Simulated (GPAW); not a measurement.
The system is Cr.

```
Cr
1.0
    -1.52302    1.52302    1.52302
     1.52302   -1.52302    1.52302
     1.52302    1.52302   -1.52302
Cr
1
Direct
  0.00000 0.00000 0.00000
```

The cell isn't the ideal one: volume scaled by 1.08.

| Property | Result |
| --- | --- |
| Program | GPAW 26.7.0 |
| Task | relaxation of cell and atoms |
| Functional | PBEsol |
| Potentials or basis | PAW data sets generated in the run's folder for this functional |
| Cutoff | 600 eV |
| Basis | pw |
| k mesh | 12 × 12 × 12 |
| Occupations | fermi-dirac, width 0.05 eV |
| Spin | collinear spin, random start |
| Starting moments | [2.16] μB |
| Hubbard terms | Cr d U = 5.3 eV |

At the start: pressure 38.4 GPa; volume 14.13 Å³/atom.

Problem. Where does the relaxation end?

Solution. Over 5 steps the energy falls by 624.7 meV/atom and the volume is 20.70 Å³/atom (+46.5 %); space group Im-3m (No. 229, to 0.05 Å); moment 4.77 μB per cell.

The path:
```tsv
step	energy change (eV)	largest force (eV/Å)	pressure (GPa)	volume (Å³)
1	0.0000	0.0000	38.45	14.13
2	-0.3950	0.0000	18.73	16.34
3	-0.6120	0.0000	2.72	19.71
4	-0.6236	0.0000	0.49	20.51
5	-0.6247	0.0000	0.00	20.70
```

Final structure:
```
Cr
1.0
    -1.72967    1.72967    1.72967
     1.72967   -1.72967    1.72967
     1.72967    1.72967   -1.72967
Cr
1
Direct
  0.00000 0.00000 0.00000
```

Caveat: each step starts from the last one's moments, so a moment once lost doesn't come back; the real-space grid changes only in steps as the cell moves; the U is typed as a test and isn't derived for this compound.

The PBEsol+U cell relaxation behind this needed 2.3 min of wall time on one thread of Arm Neoverse V1. The host was shared with other jobs.
